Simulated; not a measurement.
# SiC (Moissanite 3C) (F-43m): notebook

Aim: see how the results for SiC (Moissanite 3C) move with the level of theory and the settings. Levels: PBEsol, HSE06, PBE0. Tasks: single point.

Everything below comes from runs of the program. Logs are shortened: lines on timing, memory, paths and dates and some standing lists are left out, and cuts for length are marked.

**Experimental background.**

“Insight into the structural, elastic and electronic properties of a new orthorhombic 6O-SiC polytype”, 2020, pmc:7200658 quotes, for a bulk crystal of SiC: band gap 2.4 eV (indirect).

The results are compared with them further down.

**1. Starting point**

The structure is cubic, space group F-43m (No. 216). The conventional cell has a = 4.358 Å, b = 4.358 Å, c = 4.358 Å, α = 90.00°, β = 90.00°, γ = 90.00°. Around Si (site symmetry -43m) lie 4 C at 1.89 Å. Around C (site symmetry -43m) lie 4 Si at 1.89 Å.

**2. Single point, PBEsol**

Contents of input.yaml:

```yaml
crystal:
  lattice:
    - [0.0, 2.179, 2.179]
    - [2.179, 0.0, 2.179]
    - [2.179, 2.179, 0.0]
  atoms:
    - { symbol: Si, position: [0.0, 0.0, 0.0] }
    - { symbol: C, position: [0.75, 0.75, 0.75] }
kpoints:
  mp_grid: { grid: [8, 8, 8] }
scf:
  occupations: { method: fermi_dirac, width: 0.05 }
hamiltonian:
  xc: pbesol
  pseudopotentials: { kind: all_electron, datasets: crystal }
output:
  forces: true
  stress: true
  eigenvalues: true
  elf: true
  volumetric_format: npy
```

Potentials or basis: all-electron PAW datasets made for the crystal.

Command:

```sh
$ dft run input.yaml --threads 2 --pin off --max-ram 8192MiB --backend cpu --events-out ev --progress --plain --runs-dir out
```

Log:

```text
Warning: RAYON_NUM_THREADS=2 ignored (pool sized by the plan → 2); use --threads N
hamiltonian.pseudopotentials.datasets: crystal makes datasets for this crystal and solves the spheres of its atoms anew in each pass: cutoff 340.0 eV, the density's 1700.0 eV; for an error of 0.50 meV an atom under PBE, 1.0 meV for the cell; an energy difference from a run of another recipe may be off by several times the error for the cell, under r2SCAN by more, where some 0.1 meV an atom stays at smaller errors; C in spheres of 0.958 Å, 4 of its electrons in bands; Si in spheres of 0.921 Å, 4 of its electrons in bands, 8 on its site; only band paths and densities of states list, in semicore columns, the levels of the semicore shells that are solved separately: 2s of Si, 2p of Si
Engine: dft, x86_64-unknown-linux-gnu
Pseudopotentials: kind: all_electron
Pseudopotential: Si, paw, valence charge 12, recommended cutoff 340 eV (normal), crystal/all_electron/pbesol/scalar/gaussian/Si, Koelling and Harmon's equation, gaussian nucleus
Pseudopotential: C, paw, valence charge 4, recommended cutoff 340 eV (normal), crystal/all_electron/pbesol/scalar/gaussian/C, Koelling and Harmon's equation, gaussian nucleus
Functional definition: PBEsol
  exchange = pbesol_x
  correlation = pbesol_c
Crystal: 2 atoms, lattice volume = 20.692 Å³
Basis set: ecut = 340 eV, 283 PW (Γ), exchange–correlation on 48×48×48 points (8 copies of the dense FFT grid, shifted against one another)
Bands: 8, of which v1, the nominal top of the filled ones, is band 4 counted from 1 (3 counted from 0)
Symmetry: 24 space group operations
Space group: F-43m (ITA 216), of the structure as read, at distance tolerance 2.7e-5 Å
k-points: 29 of 512 (time reversal used)
Non-local potential: Si, projectors of the file, l = 0: 1, l = 1: 1
Non-local potential: C, projectors of the file, l = 0: 1, l = 1: 1
PAW form: soft (Blöchl's): semilocal exchange-correlation on the pseudo side does not see the compensation charge
PAW one-centre angular grid: Si, 110 points (default); XC on its mesh's 1867 points in the sphere
PAW one-centre angular grid: C, 110 points (default); XC on its mesh's 1955 points in the sphere
Initial density: superposition of atomic densities (neutral atoms: chi_scale 0, normalization atom)
Initial wavefunctions: pseudopotential atomic-orbital guess
Functional: x = pbesol(κ = 0.804, μ = 0.12345679012345678), c = pbesol(β = 0.046)
iter 1 solved again at ethr=6.96e-2 eV; its pass at ethr=1.00e-1 eV (dr2=5.56e0 eV) is discarded
SCF iter   1: F=—  HF=-8912.613010 eV  |F-HF|=—  |Δ(HF+E_count)|=         —  Δρ=1.52e-1  dr2=5.62e0  ethr=6.96e-2  ⟨swp⟩=2.0  Hψ=1384  notcnv=0
preconditioner: auto → none  [insulator: Δε(μ)=3.257 eV  Ē_g=14.828 eV  σ=0.050 eV  W_gap=1.00  n_scr=0 (ndim 8)  ℏωp=23.1 eV  f_vac=0.000  D(μ)=0.00/eV (n_scr^D=0)  ε∞_Penn≈3.4]
iter 2 solved again at ethr=3.55e-3 eV; its pass at ethr=6.96e-2 eV (dr2=2.84e-1 eV) is discarded
SCF iter   2: F=—  HF=-8911.149846 eV  |F-HF|=—  |Δ(HF+E_count)|=    1.46e0  Δρ=4.76e-2  dr2=2.98e-1  ethr=3.55e-3  ⟨swp⟩=2.6  Hψ=1079  notcnv=0  defer=1
SCF iter   3: F=—  HF=-8911.090261 eV  |F-HF|=—  |Δ(HF+E_count)|=   5.96e-2  Δρ=1.63e-2  dr2=3.16e-2  ethr=3.55e-3  ⟨swp⟩=2.4  Hψ=485  notcnv=0
SCF iter   4: F=—  HF=-8911.101373 eV  |F-HF|=—  |Δ(HF+E_count)|=   1.11e-2  Δρ=5.81e-3  dr2=5.05e-3  ethr=3.95e-4  ⟨swp⟩=2.0  Hψ=592  notcnv=0
SCF iter   5: F=—  HF=-8911.103014 eV  |F-HF|=—  |Δ(HF+E_count)|=   1.64e-3  Δρ=1.15e-3  dr2=2.15e-4  ethr=6.32e-5  ⟨swp⟩=2.5  Hψ=416  notcnv=0
SCF iter   6: F=—  HF=-8911.104039 eV  |F-HF|=—  |Δ(HF+E_count)|=   1.03e-3  Δρ=2.93e-4  dr2=4.40e-6  ethr=2.69e-6  ⟨swp⟩=3.0  Hψ=556  notcnv=0
SCF iter   7: F=—  HF=-8911.104047 eV  |F-HF|=—  |Δ(HF+E_count)|=   7.73e-6  Δρ=3.92e-5  dr2=4.15e-8  ethr=5.50e-8  ⟨swp⟩=2.0  Hψ=350  notcnv=0
SCF iter   8: F=-8911.104047 eV  HF=-8911.104047 eV  |F-HF|=7.31e-10  |Δ(HF+E_count)|=   2.58e-7  Δρ=4.11e-6  dr2=1.84e-9  ethr=5.18e-10  ⟨swp⟩=3.0  Hψ=469  notcnv=0
SCF 1 converged in 8 iterations: F = -8911.104042 eV  dr2 = 1.84e-9
  Residual-converged pass: ⟨swp⟩=3.0  Hψ=411  notcnv=0  max |occ|·‖R‖ = 5.1e-6 eV (tolerance 5.3e-6 eV)  dr2=2.03e-9  dr2_onsite=1.11e-9  max |Δocc| = 6.7e-14
SCF converged after 8 iterations
Free energy (F): -8911.104042 eV
Harris-Foulkes:  -8911.104042 eV  (|F-HF|=7.31e-10)
Internal energy: -8911.104042 eV  (E = F + TS)
E sigma→0 (E₀):  -8911.104042 eV
Entropy (-TS):   -0.000000 eV (-0.000 meV/atom)
Past the cutoff: the bands carry plane waves up to 1.75 times it, of which those up to 1.5 times it add -0.000274 eV an atom, each by itself; the spheres take 0.000175 eV an atom off the energy for waves past 1.75 times it
By the cutoff:   a pressure is off by up to 0.008 GPa (1.2 times the spheres' own share and the shells' term, over an atom's volume, and 0.004 GPa: a bound that held against runs at twice the plane waves)
Past the cutoffs: a stress includes 0.0031 GPa for waves and charges beyond them, in addition to the slope of what the spheres take
In the spheres:  the bands' charges fall short by 7.2e-7 e at most (sound up to 1e-3), those of shells solved beside the bands by 8.2e-8 e (sound up to 5e-4)
Fermi energy:    11.327947 eV
--- Per-component energies (eV) ---
  E_band       = 38.317686
  E_kinetic    = 121.042738
  E_local      = -1505.288511  (includes V_loc(G=0)·N_el)
  E_nonlocal   = 15.593751
  E_hartree    = 654.523778
  E_xc         = -86.120777
  E_vxc        = -109.768510  (∫ρ·V_xc dr)
  E_paw        = -10373.792716  (= ΣΔE_a)
  E_vpaw       = -3394.374188  (= ΣTr[D̂ρ^β])
  E_ewald      = -1339.127024
  E_smearing   = -0.000000  (= −TS)
  E_closure    = 3602.064718  (closes the sum)
  Σ components = -8911.104042   (vs F -8911.104042, Δ=0.00e0)
  The terms above E_closure are by the made datasets' own strengths, without shells solved beside the bands.
--- Forces (eV/Å), atoms counted from 1 ---
  atom   1  Si    -0.00000000     0.00000000     0.00000000
  atom   2  C      0.00000000    -0.00000000    -0.00000000
  max |Σ_I F_I| component: 2.78e-16 eV/Å
--- Stress (GPa, compression-positive) ---
       -0.230188      -0.000000       0.000000
       -0.000000      -0.230188       0.000000
        0.000000       0.000000      -0.230188
  P = ⅓ Tr σ = -0.2302 GPa (-2.302 kbar)
  It holds what live shells' own plane waves past their cutoff add
--- Band table (eV; the first three rows and the last of 29) ---
  k-point 0: bands = ["-4.7220", "10.7004", "10.7004", "10.7004", "16.8798", "17.9387"]
  k-point 1: bands = ["-4.4161", "9.2071", "10.4975", "10.4975", "17.1066", "18.2916"]
  k-point 2: bands = ["-3.5209", "6.3853", "10.0898", "10.0898", "16.6189", "18.5363"]
  k-point 28: bands = ["0.5843", "3.6564", "5.6509", "5.9546", "15.8211", "20.0675"]
```

It took 10 s on 2 threads of AMD EPYC (Zen 3), shared host; peak memory 0.37 GiB.

Results:

| Property | Result |
| --- | --- |
| Free energy | -8911.1040 eV |
| Pressure | -0.2 GPa |
| Band gap on the k mesh | 1.24 eV, indirect (least direct gap 4.45 eV) |

Levels at points of the mesh, in eV from the valence-band top:
```csv
k point,band 1,band 2,band 3,band 4,band 5,band 6
"(0.00, 0.00, 0.00)",-15.42,0.00,0.00,0.00,6.18,7.24
"(0.00, 0.00, -0.50)",-11.82,-8.60,-1.06,-1.06,5.37,7.14
"(0.00, -0.50, -0.50)",-10.36,-7.84,-3.21,-3.21,1.24,4.20
```

**3. Single point, HSE06**

Edit input.yaml of step 2 so:

```diff
@@ -13,3 +13,3 @@
 hamiltonian:
-  xc: pbesol
+  xc: hse06
   pseudopotentials: { kind: all_electron, datasets: crystal }
@@ -18,4 +18 @@
   stress: true
-  eigenvalues: true
-  elf: true
-  volumetric_format: npy
```

Potentials or basis: all-electron PAW datasets made for the crystal.

Command:

```sh
$ dft run input.yaml --threads 2 --pin off --max-ram 8192MiB --backend cpu --events-out ev --progress --plain --runs-dir out
```

Run time: 11 min. Hardware: 2 threads of AMD EPYC (Zen 3), shared host; peak memory 0.89 GiB.

Results (log left out):

* Free energy: -8930.1627 eV
* Pressure: -1.5 GPa
* Band gap on the k mesh: 2.23 eV, indirect (least direct gap 5.72 eV)

Levels at points of the mesh, in eV from the valence-band top:
| k point | band 6 | band 7 | band 8 | band 9 |
| --- | --- | --- | --- | --- |
| (0.00, 0.00, 0.00) | 0.00 | 0.00 | 0.00 | 7.52 |
| (0.00, 0.00, -0.50) | -9.34 | -1.15 | -1.15 | 6.63 |
| (0.00, -0.50, -0.50) | -8.53 | -3.49 | -3.49 | 2.23 |

**4. Single point, PBE0**

Edit input.yaml of step 3 so:

```diff
@@ -13,3 +13,3 @@
 hamiltonian:
-  xc: hse06
+  xc: pbe0
   pseudopotentials: { kind: all_electron, datasets: crystal }
```

Potentials or basis: all-electron PAW datasets made for the crystal.

Command:

```sh
$ dft run input.yaml --threads 2 --pin off --max-ram 8192MiB --backend cpu --events-out ev --progress --plain --runs-dir out
```

Log:

```text
Warning: RAYON_NUM_THREADS=2 ignored (pool sized by the plan → 2); use --threads N
hamiltonian.pseudopotentials.datasets: crystal makes datasets for this crystal and solves the spheres of its atoms anew in each pass: cutoff 430.0 eV, the density's 1720.0 eV;, for an error of 0.50 meV an atom under PBE, 1.0 meV for the cell; an energy difference from a run of another recipe may be off by several times the error for the cell, under r2SCAN by more, where some 0.1 meV an atom stays at smaller errors; C in spheres of 0.900 Å, 4 of its electrons in bands; Si in spheres of 0.984 Å, 12 of its electrons in bands
Engine: dft, x86_64-unknown-linux-gnu
Pseudopotentials: kind: all_electron
Pseudopotential: Si, paw, valence charge 12, recommended cutoff 430 eV (normal), crystal/all_electron/pbe/scalar/gaussian/Si, Koelling and Harmon's equation, gaussian nucleus
Pseudopotential: C, paw, valence charge 4, recommended cutoff 430 eV (normal), crystal/all_electron/pbe/scalar/gaussian/C, Koelling and Harmon's equation, gaussian nucleus
Functional definition: PBE0
  parameter a = 0.25
  parameter kappa = 0.804
  parameter beta = 0.06672455060314922
  exchange = (1 - a)*pbe_x(kappa = kappa, mu = beta*pi^2/3) + a*exact_x
  correlation = pbe_c(beta = beta)
Crystal: 2 atoms, lattice volume = 20.692 Å³
Basis set: ecut = 430 eV, 411 PW (Γ), exchange–correlation on 48×48×48 points (8 copies of the dense FFT grid, shifted against one another)
Bands: 12, of which v1, the nominal top of the filled ones, is band 8 counted from 1 (7 counted from 0)
Symmetry: 24 space group operations
Space group: F-43m (ITA 216), of the structure as read, at distance tolerance 2.7e-5 Å
k-points: 29 of 512 (time reversal used)
Non-local potential: Si, projectors of the file, l = 0: 2, l = 1: 3
Non-local potential: C, projectors of the file, l = 0: 1, l = 1: 1
PAW form: soft (Blöchl's): semilocal exchange-correlation on the pseudo side does not see the compensation charge
PAW one-centre angular grid: Si, 110 points (default); XC on its mesh's 1889 points in the sphere
PAW one-centre angular grid: C, 110 points (default); XC on its mesh's 1935 points in the sphere
Initial density: superposition of atomic densities (neutral atoms: chi_scale 0, normalization atom)
Initial wavefunctions: pseudopotential atomic-orbital guess
Functional: x = 0.75 pbe(κ = 0.804, μ = 0.2195149727645171) + 0.25 exact, c = pbe(β = 0.06672455060314922)
iter 1 solved again at ethr=3.78e-2 eV; its pass at ethr=1.00e-1 eV (dr2=6.04e0 eV) is discarded
SCF iter   1: F=—  HF=-8931.156236 eV  |F-HF|=—  |Δ(HF+E_count)|=         —  Δρ=1.58e-1  dr2=6.04e0  ethr=3.78e-2  ⟨swp⟩=2.0  Hψ=1867  notcnv=0
preconditioner: auto → none  [insulator: Δε(μ)=3.400 eV  Ē_g=14.907 eV  σ=0.050 eV  W_gap=1.00  n_scr=8 (ndim 8)  ℏωp=23.1 eV  f_vac=0.000  D(μ)=0.00/eV (n_scr^D=0)]
[... 9 lines left out ...]
SCF iter  10: F=—  HF=-8930.392146 eV  |F-HF|=—  |Δ(HF+E_count)|=   9.31e-5  Δρ=1.06e-4  dr2=5.21e-7  ethr=1.24e-8  ⟨swp⟩=3.1  Hψ=975  notcnv=0  defer=2
SCF iter  11: F=—  HF=-8930.392233 eV  |F-HF|=—  |Δ(HF+E_count)|=   8.73e-5  Δρ=2.98e-5  dr2=1.39e-7  ethr=3.26e-9  ⟨swp⟩=3.1  Hψ=712  notcnv=0  defer=2
SCF iter  12: F=-8930.392206 eV  HF=-8930.392206 eV  |F-HF|=2.65e-9  |Δ(HF+E_count)|=   2.74e-5  Δρ=4.23e-6  dr2=3.22e-9  ethr=8.67e-10  ⟨swp⟩=3.0  Hψ=639  notcnv=0  defer=3
SCF 1 converged in 12 iterations: F = -8930.392203 eV  dr2 = 3.22e-9
  Residual-converged pass: ⟨swp⟩=3.6  Hψ=819  notcnv=0  max |occ|·‖R‖ = 5.2e-6 eV (tolerance 5.3e-6 eV)  dr2=3.12e-9  dr2_onsite=2.85e-9  max |Δocc| = 6.2e-17
hybrid outer 1: dexx = +8.361e-11 eV
hybrid SCF converged: 1 outer / 12 inner (+0 warm-up), last move |dexx| = 8.36e-11 eV
Stability not checked: this state was not tested for a lower state beside it, because the functional holds exact exchange (a hybrid, or Hartree-Fock), whose exchange loop this test does not read (fock_operator; see scf.lower_state_search)
Free energy (F): -8930.392203 eV
Harris-Foulkes:  -8930.392203 eV  (|F-HF|=2.65e-9)
Internal energy: -8930.392203 eV  (E = F + TS)
E sigma→0 (E₀):  -8930.392203 eV
Past the cutoff: the bands carry plane waves up to 1.75 times it, of which those up to 1.5 times it add -0.000242 eV an atom, each by itself; the spheres take 0.000242 eV an atom off the energy for waves past 1.75 times it
Past the cutoffs: a stress includes 0.0019 GPa for waves and charges beyond them, in addition to the slope of what the spheres take
In the spheres:  the bands' charges fall short by 2.8e-5 e at most (sound up to 1e-3)
Fermi energy:    11.248174 eV
--- Per-component energies (eV) ---
  E_band       = -737.596961
  E_kinetic    = 150.308108
  E_local      = -1380.368165  (includes V_loc(G=0)·N_el)
  E_nonlocal   = -1017.916535
  E_hartree    = 605.308079
  E_xc         = -65.724931
  E_vxc        = -85.459568  (∫ρ·V_xc dr)
  E_exx        = -85.623092  (= α·E_x^exact, valence–valence)
  E_paw        = -9681.676603  (= ΣΔE_a)
  E_vpaw       = -3327.958686  (= ΣTr[D̂ρ^β])
  E_ewald      = -1339.127024
  E_smearing   = -0.000000  (= −TS)
  E_closure    = 3884.427961  (closes the sum)
  Σ components = -8930.392203   (vs F -8930.392203, Δ=0.00e0)
  The terms above E_closure are by the made datasets' own strengths, without shells solved beside the bands.
--- Forces (eV/Å), atoms counted from 1 ---
  atom   1  Si    -0.00000000     0.00000000     0.00000000
  atom   2  C      0.00000000    -0.00000000    -0.00000000
  max |Σ_I F_I| component: 2.04e-16 eV/Å
--- Stress (GPa, compression-positive) ---
       -1.603742      -0.000000      -0.000000
       -0.000000      -1.603742       0.000000
       -0.000000       0.000000      -1.603742
  P = ⅓ Tr σ = -1.6037 GPa (-16.037 kbar)
--- Band table (eV; the first three rows and the last of 29) ---
  k-point 0: bands = ["-129.9848", "-83.9384", "-83.9384", "-83.9384", "-7.2661", "9.7707", "9.7707", "9.7707", "18.0374"]
  k-point 1: bands = ["-129.9847", "-83.9388", "-83.9385", "-83.9385", "-6.9349", "8.1455", "9.5513", "9.5513", "18.2530"]
  k-point 2: bands = ["-129.9846", "-83.9398", "-83.9387", "-83.9387", "-5.9669", "5.0296", "9.1050", "9.1050", "17.7241"]
  k-point 28: bands = ["-129.9843", "-83.9405", "-83.9405", "-83.9399", "-1.6075", "2.0464", "4.2835", "4.6753", "16.8590"]
```

Run time: 12 min. Hardware: 2 threads of AMD EPYC (Zen 3), shared host; peak memory 0.87 GiB.

Results:

```
Free energy            : -8930.3922 eV
Pressure               : -1.6 GPa
Band gap on the k mesh : 2.95 eV, indirect (least direct gap 6.45 eV)
```

**5. Overview**

| level | cutoff (eV) | gap on the mesh (eV) | pressure (GPa) |
| --- | --- | --- | --- |
| PBEsol | 340 | 1.24 | -0.2 |
| HSE06 | 430 | 2.23 | -1.5 |
| PBE0 | 430 | 2.95 | -1.6 |

Alike in all rows: task single point; potentials or basis all-electron PAW datasets made for the crystal; no spin polarisation; cell as given; k mesh 8 × 8 × 8; smearing fermi-dirac 0.05 eV.

On the cell as given the gap runs from 1.24 eV (PBEsol) to 2.95 eV (PBE0). The pressure there spans -1.6 GPa (PBE0) to -0.2 GPa (PBEsol); a positive pressure means that this level wants a larger cell, a negative one a smaller.

Compare energies only between runs with the same functional and basis.

**6. Comparison with measurements**

Step 2. A measured gap of SiC is 2.4 eV (indirect; quoted in “Insight into the structural, elastic and electronic properties of a new orthorhombic 6O-SiC polytype”, 2020, pmc:7200658); the calculated 1.24 eV misses it by -1.16 eV. The value is that of PBEsol on a finite k mesh, which can miss the band edges, without temperature or zero-point motion. Semilocal functionals fall short of measured gaps as a rule.

Step 3. Against the measured gap of SiC, 2.4 eV (indirect; quoted in “Insight into the structural, elastic and electronic properties of a new orthorhombic 6O-SiC polytype”, 2020, pmc:7200658), the calculated 2.23 eV is off by -0.17 eV. The value is that of HSE06 on a finite k mesh, which can miss the band edges, without temperature or zero-point motion.

Step 4. Measured gap of SiC: 2.4 eV (indirect; quoted in “Insight into the structural, elastic and electronic properties of a new orthorhombic 6O-SiC polytype”, 2020, pmc:7200658). This calculation gives 2.95 eV (+0.55 eV). The value is that of PBE0 on a finite k mesh, which can miss the band edges, without temperature or zero-point motion.
